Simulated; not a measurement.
Runs of the program on I. Symmetry: I4/mmm, No. 139, tetragonal system. The conventional cell has a = 3.235 Å, b = 3.235 Å, c = 8.530 Å, α = 90.00°, β = 90.00°, γ = 90.00°. I (site symmetry 4/mmm) is surrounded by 4 I at 3.23 Å.

```tsv
level	gap on the mesh (eV)	pressure (GPa)	relaxed volume (Å³/atom)
RPBE	none	0.0	(b)
PBE+D4	none	0.0	(a)
PBE+D3(BJ)	none	0.0	37.53
revPBE	none	0.0	64.08
PBE+D3(BJ)-ATM	none	0.0	37.86
```

Alike in all rows: task relaxation of cell and atoms; potentials or basis built-in PAW; no spin polarisation; cell relaxed; k mesh 11 × 11 × 11; cutoff (eV) 420; smearing fermi-dirac 0.05 eV.

**Question.** Fill in the values left out.

**Answer.** (a) 37.23; (b) 61.15.

Caveats: the volume moved by over 15 %; the plane-wave basis is chosen anew once the cell has moved, so the energies of steps on either side of that aren't comparable; an odd number of electrons without spin polarisation forces a metal; a magnetic or distorted state may lie lower; pairwise dispersion overbinds metals, which lowers pressure and volume (some runs); the PAW data sets come from PBE, with cores solved anew for the run's functional, which leaves a small shift of forces and pressure (some runs).

A k mesh can miss the band edges, and the runs leave out spin-orbit coupling on I.

A gap of «none» marks a metal or a gap under the smearing width.

Run times: 5 timed runs behind this needed 14 to 54 s of wall time each (median 15 s), on 2 threads of Arm Neoverse V1. For example: PBE+D3(BJ) cell relaxation, 15 s; PBE+D4 cell relaxation, 15 s; revPBE cell relaxation, 53 s; RPBE cell relaxation, 54 s. This isn't a like-for-like benchmark. The hosts were shared, so the times are rough. The program was a development build.
